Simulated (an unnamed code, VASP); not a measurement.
## GeSb2Te4 in two plane-wave programs

Aim: how closely do two programs agree when they are given the same cell, functional and k mesh? The cell is taken from a series of runs on this material, whose earlier steps may have relaxed, scaled, displaced or heated it; both programs get it as it stands.

Main program and level: unnamed code; plane waves, with VASP 6.6.1 beside it; PBE.

### Step 1. Starting point

Symmetry: R3m, No. 160, trigonal system. The conventional cell has a = 4.245 Å, b = 4.245 Å, c = 41.066 Å, α = 90.00°, β = 90.00°, γ = 120.00°. Nearest to Ge lie 6 Te at 2.83 to 3.21 Å. Nearest to Sb lie 6 Te at 2.99 to 3.19 Å. Nearest to Sb lie 6 Te at 3.01 to 3.14 Å. Te has 3 Ge at 2.83 Å nearest. Te has 3 Sb at 2.99 Å nearest. Te has 6 Sb at 3.14 to 3.19 Å nearest. Farther neighbours and most contacts between anions are not listed.

### Step 2. VASP: single point, PBE, pair 1

A single point takes one fixed geometry, so differences don't come from the geometry; what else differs is listed under the comparison.

Lines of VASP's logs that name or quote its potential files are left out.

INCAR

```
SYSTEM = GeSb2Te4
PREC = Accurate
ENCUT = 500
EDIFF = 1E-06
NELM = 120
ISMEAR = -1
SIGMA = 0.02
LREAL = .FALSE.
ALGO = Normal
GGA = PE
NBANDS = 31
LORBIT = 11
LWAVE = .FALSE.
LCHARG = .FALSE.
ISIF = 2
LASPH = .TRUE.
GGA_COMPAT = .FALSE.
EFERMI = MIDGAP
KPAR = 2
```

POSCAR

```
GeSb2Te4
1.0
    2.1224091295      1.2253734822     13.6886251841
   -2.1224091295      1.2253734822     13.6886251841
    0.0000000000     -2.4507469645     13.6886251841
Ge Sb Te
1 2 4
Direct
    0.5704235734      0.5704235734      0.5704235734
    0.4278504304      0.4278504304      0.4278504304
    0.9970228088      0.9970228088      0.9970228088
    0.8692137876      0.8692137876      0.8692137876
    0.1363573469      0.1363573469      0.1363573469
    0.7114781390      0.7114781390      0.7114781390
    0.2876529140      0.2876529140      0.2876529140
```

KPOINTS

```
Automatic mesh
0
Gamma
6 6 6
0 0 0
```

The projector-augmented-wave data sets are Ge_d, Sb and Te (PBE family, release 64).

Launch:

```sh
> mpirun -np 2 vasp_std
```

Numbers of over 12 decimals in the logs are rounded to 6 here.

Output:

```text
[banner, memory and clock lines left out]
running    2 mpi-ranks, on    1 nodes
 distrk:  each k-point on    1 cores,    2 groups
 distr:  one band on    1 cores,    1 groups

 POSCAR found type information on POSCAR GeSbTe
 POSCAR found :  3 types and       7 ions
 LDA part: xc-table for (Slater+PW92), standard interpolation
 POSCAR, INCAR and KPOINTS ok, starting setup
 FFT: planning ... GRIDC
 FFT: planning ... GRID_SOFT
 FFT: planning ... GRID
 WAVECAR not read
 entering main loop
       N       E                     dE             d eps       ncg     rms          rms(c)
DAV:   1     0.353180613458E+03    0.35318E+03   -0.18208E+04  2363   0.174E+03
DAV:   2     0.220680389354E+02   -0.33111E+03   -0.31673E+03  2257   0.443E+02
DAV:   3    -0.237640694173E+02   -0.45832E+02   -0.43895E+02  2471   0.119E+02
DAV:   4    -0.261605403590E+02   -0.23965E+01   -0.23676E+01  2358   0.319E+01
DAV:   5    -0.262508734527E+02   -0.90333E-01   -0.90248E-01  2848   0.635E+00    0.107E+01
DAV:   6    -0.260730209884E+02    0.17785E+00   -0.27710E-01  2858   0.355E+00    0.738E+00
DAV:   7    -0.261015047359E+02   -0.28484E-01   -0.30581E-01  2470   0.324E+00    0.109E+00
DAV:   8    -0.260779564764E+02    0.23548E-01   -0.76577E-02  2377   0.193E+00    0.516E-01
DAV:   9    -0.260769319103E+02    0.10246E-02   -0.22165E-02  2400   0.658E-01    0.428E-01
DAV:  10    -0.260768735434E+02    0.58367E-04   -0.37904E-03  2414   0.262E-01    0.231E-01
DAV:  11    -0.260769850978E+02   -0.11155E-03   -0.68986E-04  2335   0.125E-01    0.933E-02
DAV:  12    -0.260770121113E+02   -0.27013E-04   -0.10926E-04  2545   0.563E-02    0.254E-02
DAV:  13    -0.260770159673E+02   -0.38561E-05   -0.23790E-05  2540   0.235E-02    0.153E-02
DAV:  14    -0.260770164562E+02   -0.48889E-06   -0.44932E-06  2357   0.987E-03
   1 F= -.26077016E+02 E0= -.26077006E+02  d E =-.213589E-04
```

OUTCAR, selected parts (step 2):

```text
ion  position               nearest neighbor table
   1  0.570  0.570  0.570-   4 2.83   4 2.83   4 2.83   7 3.21   7 3.21   7 3.21
   2  0.428  0.428  0.428-   5 2.99   5 2.99   5 2.99   6 3.19   6 3.19   6 3.19
   3  0.997  0.997  0.997-   7 3.01   7 3.01   7 3.01   6 3.14   6 3.14   6 3.14
   4  0.869  0.869  0.869-   1 2.83   1 2.83   1 2.83   5 3.66   5 3.66   5 3.66
   5  0.136  0.136  0.136-   2 2.99   2 2.99   2 2.99   4 3.66   4 3.66   4 3.66
   6  0.711  0.711  0.711-   3 3.14   3 3.14   3 3.14   2 3.19   2 3.19   2 3.19
   7  0.288  0.288  0.288-   3 3.01   3 3.01   3 3.01   1 3.21   1 3.21   1 3.21

  LATTYP: Found a trigonal (rhomboedric) cell.
 ALAT       =    13.9062798805
 COS(alpha) =     0.9534128359

 Subroutine GETGRP returns: Found  6 space group operations
 (whereof  6 operations were pure point group operations)

The static configuration has the point symmetry C_3v.

 Found     32 irreducible k-points:

   k-points           NKPTS =     32   k-points in BZ     NKDIM =     32   number of bands    NBANDS=     31

   dimension x,y,z NGX =   108 NGY =  108 NGZ =  108
   dimension x,y,z NGXF=   216 NGYF=  216 NGZF=  216

   ENCUT  =  500.0 eV  36.75 Ry    6.06 a.u.  25.35 25.35 25.35*2*pi/ulx,y,z

   NELECT =      48.0000    total number of electrons

 k-points in reciprocal lattice and weights: Automatic mesh
   0.00000000  0.00000000  0.00000000       0.005
   0.16666667 -0.00000000  0.00000000       0.028
   0.33333333  0.00000000 -0.00000000       0.028
   0.50000000  0.00000000  0.00000000       0.014
   0.16666667  0.16666667  0.00000000       0.028
   0.33333333  0.16666667  0.00000000       0.056
   0.50000000  0.16666667  0.00000000       0.056
  -0.33333333  0.16666667  0.00000000       0.056
  -0.16666667  0.16666667  0.00000000       0.028
[...]
-0.33333333  0.50000000  0.33333333       0.028
   0.50000000  0.50000000  0.50000000       0.005

 average (electrostatic) potential at core
       1 -72.9067       2 -87.0499       3 -87.0589       4 -87.9921       5 -88.3744
       6 -88.1206       7 -88.3466

 E-fermi :   6.6749

 k-point     1 :       0.0000    0.0000    0.0000
  band No.  band energies     occupation
    ...
     20       5.0670      2.00000
     21       5.1685      2.00000
     22       5.1685      2.00000
     23       5.6143      2.00000
     24       6.4546      1.99997
     25       6.9803      0.00000
     26       6.9803      0.00000
     27       7.1330      0.00000
     28       7.7163      0.00000
     29       7.7163      0.00000
    ...

 k-point     2 :       0.1667   -0.0000    0.0000
  band No.  band energies     occupation
    ...
     20       4.8286      2.00000
     21       5.0009      2.00000
     22       5.3060      2.00000
     23       5.9405      2.00000
     24       6.3046      2.00000
     25       7.1830      0.00000
     26       7.2570      0.00000
     27       7.4813      0.00000
     28       8.3772      0.00000
     29       8.4139      0.00000
    ...

 k-point     3 :       0.3333    0.0000   -0.0000
  band No.  band energies     occupation
    ...
     20       4.2692      2.00000
     21       4.3516      2.00000
     22       4.9684      2.00000
     23       5.2053      2.00000
     24       5.5181      2.00000
     25       7.5543      0.00000
     26       7.6122      0.00000
     27       8.2014      0.00000
     28       8.4549      0.00000
     29       8.6145      0.00000
    ...

  Total        2.4512652      2.4512652      2.1456240      0.0000000     -0.0000000      0.0000000
  in kB       18.3862101     18.3862101     16.0936868      0.0000000     -0.0000000      0.0000000
  external PRESSURE =      17.6220356 kB  Pullay stress =       0.0000000 kB

  energy-cutoff  :      500.00
  volume of cell :      213.60
      direct lattice vectors                 reciprocal lattice vectors
     2.122409129  1.225373482 13.688625184     0.235581346  0.136012954  0.024351118
    -2.122409129  1.225373482 13.688625184    -0.235581346  0.136012954  0.024351118
     0.000000000 -2.450746964 13.688625184     0.000000000 -0.272025907  0.024351118

 POSITION                                       TOTAL-FORCE (eV/Angst)
 -----------------------------------------------------------------------------------
      0.00000     -0.00000     23.42494         0.000000     -0.000000      0.012672
      0.00000     -0.00000     17.57005         0.000000      0.000000     -0.028772
      0.00000     -0.00000     40.94361         0.000000     -0.000000      0.013059
      0.00000     -0.00000     35.69503         0.000000      0.000000     -0.014595
      0.00000     -0.00000      5.59963         0.000000     -0.000000      0.023955
      0.00000     -0.00000     29.21747         0.000000     -0.000000      0.003625
      0.00000     -0.00000     11.81272         0.000000      0.000000     -0.009944
 -----------------------------------------------------------------------------------
    total drift:                               -0.000000     -0.000000     -0.000357

  FREE ENERGIE OF THE ION-ELECTRON SYSTEM (eV)
  ---------------------------------------------------
  free  energy   TOTEN  =       -26.0770164562 eV

  energy  without entropy=      -26.0769950973  energy(sigma->0) =      -26.07700578

 total charge
# of ion       s       p       d       tot
------------------------------------------
    1        1.303   0.827  10.009  12.139
    2        1.286   0.984   0.049   2.319
    3        1.292   0.975   0.051   2.318
    4        1.397   1.920   0.030   3.346
    5        1.417   1.877   0.032   3.326
    6        1.397   1.935   0.033   3.365
    7        1.401   1.906   0.038   3.345
--------------------------------------------------
tot          9.494  10.424  10.241  30.158

[... 3 further parts left out ...]
```

The run ends at a pressure of 1.76 GPa, with forces up to 0.029 eV/Å.

### Step 3. The unnamed code: single point, PBE, pair 1

The unnamed code runs on its PAW soft_1 files.

The same cell, functional, mesh and smearing now go to the unnamed code, which takes its cutoff from its data sets.

input.yaml

```yaml
crystal:
  lattice:
    - [2.1224091295, 1.2253734822, 13.6886251841]
    - [-2.1224091295, 1.2253734822, 13.6886251841]
    - [0.0, -2.4507469645, 13.6886251841]
  atoms:
    - { symbol: Ge, position: [0.5704235734, 0.5704235734, 0.5704235734] }
    - { symbol: Sb, position: [0.4278504304, 0.4278504304, 0.4278504304] }
    - { symbol: Sb, position: [0.9970228088, 0.9970228088, 0.9970228088] }
    - { symbol: Te, position: [0.8692137876, 0.8692137876, 0.8692137876] }
    - { symbol: Te, position: [0.1363573469, 0.1363573469, 0.1363573469] }
    - { symbol: Te, position: [0.711478139, 0.711478139, 0.711478139] }
    - { symbol: Te, position: [0.287652914, 0.287652914, 0.287652914] }
kpoints:
  mp_grid: { grid: [6, 6, 6] }
  band_path:
    path:
      - [0.0, 0.0, 0.0]
      - [0.5, 0.5, 0.5]
      - [0.82799106, 0.17200894, 0.5]
      - [0.5, -0.17200894, 0.17200894]
      - [0.5, 0.0, 0.0]
      - [0.33600447, -0.33600447, 0.0]
      - [0.66399553, 0.0, 0.33600447]
      - [0.5, 0.0, 0.5]
      - [0.1, 0.0, 0.0]
      - [0.532799106, 0.467200894, 0.5]
      - [0.033600447, -0.033600447, 0.0]
    npoints: 1
hamiltonian:
  xc: pbe
  pseudopotentials: { kind: paw, paw: { folder: soft_1 } }
scf:
  occupations: { method: fermi_dirac, width: 0.02 }
  n_extra_bands: 6
output:
  eigenvalues: true
  forces: true
  stress: true
```

Launch:

```sh
> dft run input.yaml --threads 3 --pin off --max-ram 92160MiB --backend cuda --events-out ev --progress --plain --runs-dir out --devices 1 --max-vram 13GiB
```

Output:

```text
basis.fft_grid_basis auto: the FFT boxes are laid along the combinations [[1, 0, -1], [0, 1, -1], [0, 0, 1]] of the cell's own vectors, 4.245, 4.245 and 13.906 Å long. The dense box has 30×30×96 points. Along the cell's own vectors, as sized, it would have 96×96×96, 10.24 times as many. Of the 6 symmetry operations that the crystal satisfies within crystal.symmetry.tolerance (time reversal apart; of a slab, those tha [...]
scf.n_extra_bands = 6 over 54 filled bands (N_el = 108.0): the run solves 60 bands
GPUs: using 1 of 1 available (devices: 1).
Engine: dft, x86_64-unknown-linux-gnu
Pseudopotentials: kind: paw
Pseudopotential: Ge, paw, valence charge 14, recommended cutoff 420 eV (normal), soft_1/Ge.paw
Pseudopotential: Sb, paw, valence charge 15, recommended cutoff 420 eV (normal), soft_1/Sb.paw
Pseudopotential: Te, paw, valence charge 16, recommended cutoff 420 eV (normal), soft_1/Te.paw
Functional definition: PBE
  parameter kappa = 0.804
  parameter beta = 0.066725
  exchange = pbe_x(kappa = kappa, mu = beta*pi^2/3)
  correlation = pbe_c(beta = beta)
device memory: the entry about to start is reckoned to put 5.4 GiB on a device that reports 24.9 GiB free (of which the cap on the GPU budget leaves the run 13.0 GiB)
GPU FFT provider: cuFFT
GPU libraries: cuBLAS 13.8.2, cuFFT 12.4.0, cuSOLVER 12.3.4
Crystal: 7 atoms, lattice volume = 213.604 Å³
Basis set: ecut = 420 eV, 4125 PW (Γ), FFT grids on a1−a3, a2−a3, a3, exchange–correlation on 60×60×192 points (8 copies of the dense FFT grid, shifted against one another)
Bands: 60, of which v1, the nominal top of the filled ones, is band 54 counted from 1 (53 counted from 0)
Symmetry: 6 space group operations
Space group: R3m (ITA 160), of the structure as read, at distance tolerance 6.0e-5 Å
k-points: 32 of 216 (time reversal used)
Non-local potential: Ge, projectors of the file, l = 0: 2, l = 1: 2, l = 2: 3, l = 3: 1
Non-local potential: Sb, projectors of the file, l = 0: 2, l = 1: 2, l = 2: 2, l = 3: 1
Non-local potential: Te, projectors of the file, l = 0: 2, l = 1: 2, l = 2: 2, l = 3: 1
PAW form: soft (Blöchl's): semilocal exchange-correlation on the pseudo side does not see the compensation charge
PAW one-centre angular grid: Ge, 590 points (default); XC on 64 Gauss nodes
PAW one-centre angular grid: Sb, 590 points (default); XC on 64 Gauss nodes
PAW one-centre angular grid: Te, 590 points (default); XC on 64 Gauss nodes
Initial density: superposition of atomic densities (chi_scale 0.1, normalization cell, long waves kept (reshape's long-wave potential 0.10 eV rms))
Initial wavefunctions: pseudopotential atomic-orbital guess
GPU buffer pool allocated for 86400 grid points (all kernels)
GPU transforms: local potential and band sums: pruned to the plane-wave sphere, on 30×30×96
Functional: x = pbe(κ = 0.804, μ = 0.219515), c = pbe(β = 0.066725)
SCF iter   1: F=—  HF=-45185.242234 eV  |F-HF|=—  |Δ(HF+E_count)|=         —  Δρ=1.52e-2  dr2=1.91e0  ethr=3.10e-3  ⟨swp⟩=6.6  Hψ=7472  notcnv=0
preconditioner: auto → Resta (q_TF=auto, 2.435 Å⁻¹)  ε∞=5.5  [insulator: Δε(μ)=0.316 eV  Ē_g=7.345 eV  σ=0.020 eV  W_gap=1.00  n_scr=58 (ndim 8)  ℏωp=15.7 eV  f_vac=0.005  D(μ)=0.00/eV (n_scr^D=0)  ε∞_Penn≈5.5]
SCF iter   2: F=—  HF=-45185.080062 eV  |F-HF|=—  |Δ(HF+E_count)|=   1.62e-1  Δρ=8.93e-3  dr2=3.30e-1  ethr=1.77e-3  ⟨swp⟩=2.7  Hψ=2501  notcnv=0  defer=36
SCF iter   3: F=—  HF=-45185.060085 eV  |F-HF|=—  |Δ(HF+E_count)|=   2.00e-2  Δρ=5.19e-3  dr2=9.11e-2  ethr=3.05e-4  ⟨swp⟩=2.8  Hψ=2400  notcnv=0  defer=38
SCF iter   4: F=—  HF=-45185.058710 eV  |F-HF|=—  |Δ(HF+E_count)|=   1.38e-3  Δρ=1.17e-3  dr2=7.83e-3  ethr=8.43e-5  ⟨swp⟩=2.5  Hψ=2298  notcnv=0  defer=38
SCF iter   5: F=—  HF=-45185.059421 eV  |F-HF|=—  |Δ(HF+E_count)|=   7.11e-4  Δρ=5.28e-4  dr2=6.01e-3  ethr=7.25e-6  ⟨swp⟩=2.5  Hψ=2592  notcnv=0  defer=35
SCF iter   6: F=—  HF=-45185.059465 eV  |F-HF|=—  |Δ(HF+E_count)|=   4.46e-5  Δρ=2.28e-4  dr2=2.88e-4  ethr=5.57e-6  ⟨swp⟩=2.0  Hψ=2103  notcnv=0  defer=35
SCF iter   7: F=—  HF=-45185.059704 eV  |F-HF|=—  |Δ(HF+E_count)|=   2.39e-4  Δρ=8.09e-5  dr2=2.54e-5  ethr=2.67e-7  ⟨swp⟩=2.0  Hψ=2654  notcnv=0  defer=35
SCF iter   8: F=—  HF=-45185.059989 eV  |F-HF|=—  |Δ(HF+E_count)|=   2.85e-4  Δρ=3.08e-5  dr2=2.35e-6  ethr=2.35e-8  ⟨swp⟩=2.0  Hψ=2679  notcnv=0  defer=35
SCF iter   9: F=—  HF=-45185.059989 eV  |F-HF|=—  |Δ(HF+E_count)|=   9.73e-8  Δρ=1.14e-5  dr2=3.13e-7  ethr=2.18e-9  ⟨swp⟩=2.0  Hψ=2977  notcnv=0  defer=35
SCF iter  10: F=-45185.059990 eV  HF=-45185.059989 eV  |F-HF|=6.79e-8  |Δ(HF+E_count)|=   2.79e-7  Δρ=4.28e-6  dr2=4.44e-8  ethr=9.26e-11  ⟨swp⟩=10.7  Hψ=9842  notcnv=0
SCF 1 converged in 10 iterations: F = -45185.059990 eV  dr2 = 4.44e-8
  greatest PAW one-centre occupation: 0.998 electrons in one spin orbital (limit 2), on the Ge atom at site 0 (counted from 0), in its partial waves of l = 2
device memory: the entry about to start is reckoned to put 3.9 GiB on a device that reports 23.4 GiB free (of which the cap on the GPU budget leaves the run 13.0 GiB)
NSCF: frozen V_eff on 11 k-points
SCF converged after 10 iterations
Free energy (F): -45185.059990 eV
Harris-Foulkes:  -45185.059989 eV  (|F-HF|=6.79e-8)
Internal energy: -45185.059971 eV  (E = F + TS)
E sigma→0 (E₀):  -45185.059980 eV
Entropy (-TS):   -0.000019 eV (-0.003 meV/atom)
Fermi energy:    9.697373 eV
--- Per-component energies (eV) ---
  E_band       = -1503.226125
  E_kinetic    = 1102.513200
  E_local      = -11786.949039  (includes V_loc(G=0)·N_el)
  E_nonlocal   = 1251.399467
  E_hartree    = 5575.403539
  E_xc         = -760.686127
  E_vxc        = -655.468264  (∫ρ·V_xc dr)
  E_paw        = -29771.809176  (= ΣΔE_a)
  E_vpaw       = -2565.525026  (= ΣTr[D̂ρ^β])
  E_aug_tail   = 0.000640  (compensation charges beyond the density's cutoff)
  E_ewald      = -10794.932474
  E_smearing   = -0.000019  (= −TS)
  E_closure    = 0.000000  (closes the sum)
  Σ components = -45185.059990   (vs F -45185.059990, Δ=0.00e0)
--- Forces (eV/Å), atoms counted from 1 ---
  atom   1  Ge     0.00000000    -0.00000000     0.00012785
  atom   2  Sb     0.00000000     0.00000000    -0.00002318
  atom   3  Sb     0.00000000     0.00000000    -0.00122268
  atom   4  Te     0.00000000    -0.00000000     0.00003316
  atom   5  Te     0.00000000    -0.00000000     0.00058802
  atom   6  Te     0.00000000     0.00000000    -0.00014134
  atom   7  Te     0.00000000    -0.00000000     0.00065577
  max |Σ_I F_I| component: 1.76e-5 eV/Å
--- Stress (GPa, compression-positive) ---
        1.863138       0.000000       0.000000
        0.000000       1.863138       0.000000
        0.000000       0.000000       1.632244
  P = ⅓ Tr σ = 1.7862 GPa (17.862 kbar)
--- Band table (eV; the first three rows and the last of 32) ---
  k-point 0: bands = [... 50 lower, 8.1877, 8.1877, 8.6451, 9.4687, 9.9997, 9.9997, 10.1627, 10.7378, ... 2 higher]
  k-point 1: bands = [... 50 lower, 8.0196, 8.3255, 8.9581, 9.3225, 10.2010, 10.2818, 10.5032, 11.4064, ... 2 higher]
  k-point 2: bands = [... 50 lower, 7.3768, 7.9864, 8.2220, 8.5363, 10.5816, 10.6291, 11.2221, 11.4788, ... 2 higher]
  k-point 31: bands = [... 50 lower, 8.3105, 8.3105, 8.3864, 9.5734, 9.8497, 9.8497, 10.0707, 11.0186, ... 2 higher]
```

Wall time 6.7 s (1 × NVIDIA H100 80GB HBM3 (shared by up to 6 runs) with 3 threads of AMD EPYC 7R13 (Zen 3), shared host); peak memory 0.99 GiB.

The column dr2 measures how far the density is from self-consistency, as an energy; F and HF (Harris–Foulkes) agree once it is small.

### Step 4. Differences

Known differences besides the potentials themselves: the data sets hold 108 valence electrons in the unnamed code (on its PAW soft_1 files) and 48 in VASP; the cutoff is 420 eV in the unnamed code and 500 eV in VASP. Total energies have different zeros and are not compared.

Both answers:

| quantity | unnamed code | VASP | difference |
| --- | --- | --- | --- |
| pressure (GPa) | 1.79 | 1.76 | +0.02 |
| gap on the k mesh (eV) | 0.255 | 0.251 | +0.004 |

The largest component of a force difference here is 29 meV/Å. A gap on the mesh is an upper bound, since the band edges may lie between its points.

### Step 5. The unnamed code: single point, PBE, pair 2

A single point takes one fixed geometry, so differences don't come from the geometry; what else differs is listed under the comparison. The cell compared in this pair holds 223.51 Å³, against 213.60 Å³ for the pair before.

The cell is taken from a series of runs on this material, whose earlier steps may have relaxed, scaled, displaced or heated it; both programs get it as it stands.

input.yaml, the sections that differ from step 3:

```yaml
crystal:
  lattice:
    - [2.1547300807, 1.2440339921, 13.8970814052]
    - [-2.1547300807, 1.2440339921, 13.8970814052]
    - [0.0, -2.4880679842, 13.8970814052]
  atoms:
    - { symbol: Ge, position: [0.5706578119, 0.5706578119, 0.5706578119] }
    - { symbol: Sb, position: [0.4267295245, 0.4267295245, 0.4267295245] }
    - { symbol: Sb, position: [0.9974625179, 0.9974625179, 0.9974625179] }
    - { symbol: Te, position: [0.8703990203, 0.8703990203, 0.8703990203] }
    - { symbol: Te, position: [0.134247346, 0.134247346, 0.134247346] }
    - { symbol: Te, position: [0.7112635211, 0.7112635211, 0.7112635211] }
    - { symbol: Te, position: [0.2892392584, 0.2892392584, 0.2892392584] }
output:
  eigenvalues: true
  forces: true
  stress: true
  write_density: true
  write_potential: true
  elf: true
  volumetric_format: npy
# kpoints, hamiltonian, scf: as in step 3
```

Output:

```text
[...]
GPUs: using 1 of 1 available (devices: 1).
[...]
GPU FFT provider: cuFFT
GPU libraries: cuBLAS 13.8.2, cuFFT 12.4.0, cuSOLVER 12.3.4
Crystal: 7 atoms, lattice volume = 223.512 Å³
Basis set: ecut = 420 eV, 4337 PW (Γ), FFT grids on a1−a2, a2, −a2+a3, exchange–correlation on 60×192×60 points (8 copies of the dense FFT grid, shifted against one another)
[...]
k-point 0: bands = [... 50 lower, 7.5247, 7.5247, 7.8407, 8.7167, 9.2876, 9.3081, 9.3081, 10.1094, ... 2 higher]
  k-point 1: bands = [... 50 lower, 7.4230, 7.6630, 8.2432, 8.6342, 9.4782, 9.5475, 9.8411, 10.6009, ... 2 higher]
  k-point 2: bands = [... 50 lower, 6.7724, 7.3918, 7.5988, 7.9110, 9.7988, 9.9583, 10.5183, 10.7285, ... 2 higher]
  k-point 31: bands = [... 50 lower, 7.6216, 7.6216, 7.6473, 8.7715, 9.2023, 9.2023, 9.2510, 10.2423, ... 2 higher]
[key lines of the parts left out:]
SCF converged after 10 iterations
Free energy (F): -45185.116344 eV
Fermi energy:    8.989964 eV
P = ⅓ Tr σ = 0.1358 GPa (1.358 kbar)
```

It took 9 s on 1 × NVIDIA H100 80GB HBM3 (shared by up to 6 runs) with 3 threads of AMD EPYC 7R13 (Zen 3), shared host; peak memory 1.1 GiB.

(Part 1 of 2 ends here.)

[Lines on the potential files, build, host, timing and source positions are cut from VASP's logs without a mark.]

[Logs are printed without paths, hosts, clocks, repeated set-up lines and the standing remarks that a program may print on its own settings, such as how far it seeks lower states.]

[Hosts, paths, dates, database ids (printed as entryN), source tags and the programs' standing remarks are cut or masked in the printed files.]

[VASP runs that did not converge can be left out without a line of their own.]
